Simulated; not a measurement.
# GdMnSi

```
Gd Mn Si
1.0
     4.01600    0.00000    0.00000
     0.00000    4.01600    0.00000
     0.00000    0.00000    7.16000
Gd Mn Si
2 2 2
Direct
  0.50000 0.00000 0.66100
  0.00000 0.50000 0.33900
  0.00000 0.00000 0.00000
  0.50000 0.50000 0.00000
  0.50000 0.00000 0.22000
  0.00000 0.50000 0.78000
```

Atom numbers follow the list: Gd1, Gd2, Mn3, Mn4, Si5, Si6.

The geometry is COD entry 1521339, unchecked; take it as a test cell.

Where the f shell is localised, expect the real compound to differ from this run without U.

The magnetic state is the one reached from the start moments; no search over orders was made, so it needn't be the ground state.

No spin–orbit coupling, which matters for the heavy atoms here.

All numbers are computed: DFT, PBE, all-electron LAPW, scalar-relativistic; DFT, PBE, PAW with the program's default frozen-core files, scalar-relativistic.

For LAPW: a Γ-centred 8×8×5 k mesh, Fermi–Dirac smearing of 0.08 eV, basis error target 1 meV/atom, spin-polarised from start moments Gd1 7, Gd2 7, Mn3 4, Mn4 4 μB. PAW takes a cutoff of 420 eV at this cell. The runs share mesh, smearing and spin set-up. Values come from LAPW unless marked.

```
Pressure at this cell                                                                                                  : -4.11 GPa
Band gap                                                                                                               : none: bands cross the Fermi level, a metal
Stress xx, yy, zz (compression positive)                                                                               : -4.61, -4.61, -3.11 GPa
Largest force                                                                                                          : 1.047 eV/Å on Si6
Moment of the cell                                                                                                     : 10.21 μB
Moments in the spheres                                                                                                 : Gd1 7.21, Mn3 -2.46, Si5 0.07 μB
Density of states at the Fermi level (0.2 eV bin)                                                                      : 4.33 states/eV per cell
Löwdin charges (with 0.44 e of the cell spilling out of the atomic basis, so their sizes and signs hang on that basis) : Gd1 0.11, Mn3 0.63, Si5 -0.52 e
Bader charges (from the PAW run)                                                                                       : Gd1 +1.21, Mn3 +0.09, Si5 -1.30 e
Volume per atom                                                                                                        : 19.25 Å³
```

Of two timed runs behind this (inputs of 6 atoms), the shorter took 72 s of wall time and the longer 3.7 min, on 2 threads (processor not recorded). The program was a development build.
